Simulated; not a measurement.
## Cu interstitial in AlN

Computed with DFT PBE, scalar-relativistic, plane waves, PAW. (420 eV cutoff, 2×2×2 k-mesh, shifted by half a step, Gaussian smearing of 0.01 eV, collinear spin)

Host crystal, relaxed:

```cif
data_structure
_symmetry_space_group_name_H-M 'P 1'
_symmetry_Int_Tables_number 1
_cell_length_a 3.1302
_cell_length_b 3.1302
_cell_length_c 5.0180
_cell_angle_alpha 90.000
_cell_angle_beta 90.000
_cell_angle_gamma 120.000
_cell_volume 42.58
loop_
_atom_site_label
_atom_site_type_symbol
_atom_site_fract_x
_atom_site_fract_y
_atom_site_fract_z
_atom_site_occupancy
Al1 Al 0.66667 0.33333 0.49923 1
Al2 Al 0.33333 0.66667 0.99923 1
N1 N 0.66667 0.33333 0.88077 1
N2 N 0.33333 0.66667 0.38077 1
```

Supercell of 36 atoms, rows in host cell vectors: 1 -1 1; 1 2 1; -2 -1 1. Atoms relax at the host's cell from a start displaced at random by 0.06 Å near the defect, so other minima may exist. The cell is small, so energies carry finite-size errors of tenths of an eV. The host's Kohn–Sham gap is 4.03 eV. Atoms are taken from and returned to the elements' standard states. Charged cells are corrected for image charges with the computed static dielectric tensor (mean 8.8) and aligned with the host's potential at far atoms (alignment terms reach 0.59 eV). No band-filling term is added, and the Fermi level counts from the host's valence band top.

Starting moments were lost in some runs.

Defect: Cu interstitial set at (0.000, 0.000, 0.458) of the host cell. In charges +1, 0 some atom moved by up to 1.0 Å, so the relaxed defect can differ in kind from the start. Before relaxation its nearest neighbours are 3 Al at 1.82 Å, 3 N at 1.85 Å.

| charge | E_f at the valence band top (eV) | over the neutral state (eV) | moment (μB) | largest move (Å) | atoms near the site |
| --- | --- | --- | --- | --- | --- |
| +1 | 3.15 | -4.04 | 0.00 | 1.00 | 3 N at 1.96 Å, 3 Al at 2.31 Å, 3 Al at 2.35 Å |
| 0 | 7.18 | 0.00 | 1.00 | 0.89 | 3 N at 1.95 Å, 3 Al at 2.27 Å, 3 Al at 2.32 Å |

Among the charges computed the stable one is +1 at the valence band top and stays so across the gap. Other sites of the defect weren't tried.

Cost: 6 of the runs behind this needed 1.9 s to 3.2 min of wall time each (median 4.7 s), on 1 to 4 threads of AMD EPYC 7R43 (Zen 3) or virtual AMD Turin (Zen 5), where recorded. For example: PBE single point (36 atoms), 2.7 s on 4 threads; PBE relaxation (2 runs, 37 atoms), 85 s to 3.2 min each on 4 threads. Launch command of the longest: `dft run input.yaml --threads 4 --pin off --max-ram 10240MiB --backend cpu --events-out ev --progress --plain --runs-dir out`. The times give a sense of scale, and aren't a controlled comparison. Some machines were shared, so the times are rough. The program was a development build.
